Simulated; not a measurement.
**SrC2 under changes of volume**

One of the cells (19.089 Å³/atom); the others are scaled copies at fixed shape and fractional positions:

```
Sr C
1.0
    -2.05715    2.05715    3.38300
     2.05715   -2.05715    3.38300
     2.05715    2.05715   -3.38300
Sr C
1 2
Direct
  0.00000 0.00000 0.00000
  0.58800 0.58800 0.00000
  0.41200 0.41200 0.00000
```

| Quantity | Value |
| --- | --- |
| Program | unnamed code |
| Functional | r2SCAN |
| Potentials or basis | built-in PAW |
| Cutoff | 500 eV (not typed: the program's choice for these potentials) |
| k mesh | 8 × 8 × 8 |
| Occupations | fermi-dirac, width 0.05 eV |
| Spin | no spin polarisation |

```tsv
volume (Å³/atom)	energy over the lowest point (meV/atom)	pressure (GPa)	gap on the mesh (eV)	largest force (eV/Å)
17.943	89.10	12.7	2.15	8.629
18.325	61.78	10.3	2.19	7.684
18.707	40.06	8.0	2.23	6.791
19.089	?	?	?	?
19.470	11.51	4.1	2.29	5.152
19.852	3.82	2.4	2.32	4.398
20.234	0.00	0.8	2.35	3.686
```

What does the run at 19.089 Å³/atom give?

Energy over the lowest point 23.46 meV/atom; pressure 6.0 GPa; gap on the mesh 2.26 eV; largest force 5.948 eV/Å.

Worked out: A Birch-Murnaghan fit of order 3 (a polynomial in V^(-2/3)) to the other rows has its minimum at 20.45 Å³/atom, just outside them, with B0 = V·E''(V) = 76 GPa and B' = 3.8 at fixed shape and positions, which overstates the stiffness. It gives 23.44 meV/atom at 19.089 Å³/atom, against the run's 23.46, and -dE/dV = 6.0 GPa, against 6.0. A straight line through the other rows of the gap, of slope 1.64 eV per unit of ln V, gives 2.26 eV, against the run's 2.26.

Energies are extrapolated to zero smearing.

Caveats: the PAW data sets come from PBE, with cores solved anew for the run's functional, which leaves a small shift of forces and pressure; forces of over 1 eV/Å show positions far from the minimum, so gaps and moduli don't describe the material at rest.

A mesh can miss the band edges. Spin-orbit coupling on Sr is left out.

Run times: 7 timed runs behind this (r2SCAN single point; inputs of 3 atoms) took 5.6 to 8.4 s of wall time each (median 7.1 s), on one thread of Intel Xeon at 2.3 GHz. Launch command: `dft run input.yaml --threads 1 --pin off --max-ram 3584MiB --backend cpu --events-out ev --progress --plain --runs-dir out`. The hosts were shared with other jobs. The program was a development build.
